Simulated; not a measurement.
A crystal relaxed with r2SCAN+rVV10 has space group I4_1/a:1 (No. 88) and a = 5.427 Å, c = 11.968 Å.

```
atom  site       x       y       z
  Xx    4b  0.5000  0.0000  0.2500
  Pb    4a  0.0000  0.5000  0.2500
   O   16f  0.7334  0.8588  0.1680
```

r2SCAN gives an indirect gap of 2.88 eV, from k = (-0.031, 0.031, 0.380) to S₀–Γ (0.20 of the way from S₀); the least direct gap is 3.03 eV at S₀–Γ (0.20 of the way from S₀). HSE06 gives an indirect gap of 3.62 eV, from k = (-0.031, 0.031, 0.380) to S₀–Γ (0.20 of the way from S₀); the least direct gap is 3.77 eV at S₀–Γ (0.20 of the way from S₀). PBE0 gives an indirect gap of 4.33 eV, from k = (-0.031, 0.031, 0.380) to S₀–Γ (0.20 of the way from S₀); the least direct gap is 4.48 eV at S₀–Γ (0.20 of the way from S₀). Meshes: r2SCAN 6×6×6, HSE06 4×4×4, PBE0 4×4×4.

**Question.** Which element is Xx?
A. Cr
B. W
C. Mo

**Answer.** C. Xx is Mo: MoPbO4 (started from an entry of an open crystallographic database). Mo is surrounded by 4 O at 1.78 Å; Pb is surrounded by 8 O at 2.59–2.62 Å; O is surrounded by 1 Mo at 1.78 Å and 2 Pb at 2.59–2.62 Å.

Calculated for a static, non-magnetic cell.

Spin-orbit coupling is left out; in compounds of Pb, Bi, Tl or Hg it can lower a gap by up to about 1 eV, split its edges or invert the bands.

Where an edge lies off the special points, it is a point of the mesh or the k point where a search put PBE's edge or least direct gap, reused for the other functionals, whose own edges may lie a little apart.

Coordinates of k points refer to the reciprocal vectors of the primitive cell of the runs.

Time and hardware: 7 timed runs behind this (inputs of 12 atoms) took 5 s to 2.7 min of wall time each (median 23 s), on 4 threads of Intel Xeon 6975P-C (Granite Rapids). Of these: PBE band structure, 6.1 s; r2SCAN single point, 9.4 s; r2SCAN+rVV10 relaxation, 67 s; PBE0 single point, 2.6 min; HSE06 single point, 2.7 min. This isn't a like-for-like benchmark. The hosts were shared with other jobs. The program was a development build.
